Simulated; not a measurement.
The calculation used DFT PBE, scalar-relativistic, plane waves, PAW. All cells share a 420 eV cutoff and Γ-centred k meshes spaced at most about 0.3 Å⁻¹ (about 0.25 or finer for metals, 2π included). No spin polarisation in the final relaxations.

All energies are static (0 K, no zero-point motion).

Two relaxed structures of Sn4P3:

A.

```
Sn P
1.0
     3.58410    2.06928    6.48163
    -3.58410    2.06928    6.48163
     0.00000   -4.13856    6.48163
Sn P
4 3
Direct
  0.29207 0.79597 0.29207
  0.29207 0.29207 0.79597
  0.79597 0.29207 0.29207
  0.34698 0.34698 0.34698
  0.21605 0.21605 0.21605
  0.04264 0.04264 0.04264
  0.54354 0.54354 0.54354
```

B.

```
Sn P
1.0
     3.73031   -3.79855    0.00000
     3.73031    3.79855    0.00000
     0.00000    0.00000    6.97241
Sn P
4 3
Cartesian
  3.7303 1.6401 5.1856
  3.7303 -1.6401 5.1856
  3.7303 1.6401 1.7868
  3.7303 -1.6401 1.7868
  2.3607 0.0000 0.0000
  5.1000 0.0000 0.0000
  0.0000 0.0000 0.0000
```

Question: Which is lower in energy, and by how much?

Answer: B is lower, by 0.39 eV/atom. A has space group R3m (No. 160), 41.2 Å³/atom and no gap on its mesh; B has space group Cmmm (No. 65), 28.2 Å³/atom and no gap. Counting P atoms around Sn (those within 1.25 times the shortest such distance or 1.15 times the sum of covalent radii; a slash parts the counts of unlike sites), A has Sn 1/3 and B has Sn 3. B holds P–P units of three or more atoms (shortest 2.36 Å); in A the shortest P–P distance is 3.37 Å. The denser one is the lower, and pressure would at first widen the difference. Even the lower one lies +0.23 eV/atom against the reference forms of the elements (uncorrected), so neither is stable at this level. Both come from invented guesses. A third cell relaxed alike, in R-3m (a Materials Project cell), lies 271 meV/atom below the lower of the two.

In R3m, Cmmm an odd number of electrons in the primitive cell allows no gap without spin; a larger cell or a magnetic state could open one. A magnetic state wasn't ruled out in cells without spin, among them R3m, Cmmm. Cells relaxed within their symmetry can be saddle points.

Run times: 3 of the runs behind this (PBE cell relaxation; inputs of 7 atoms) took 3.5 to 12 min of wall time each, on one thread of Intel Xeon at 2.7 GHz. Launch command: `dft run input.yaml --threads 1 --pin off --max-ram 2560MiB --backend cpu --events-out ev --progress --plain --runs-dir out`. The hosts were shared, and the program was a development build.
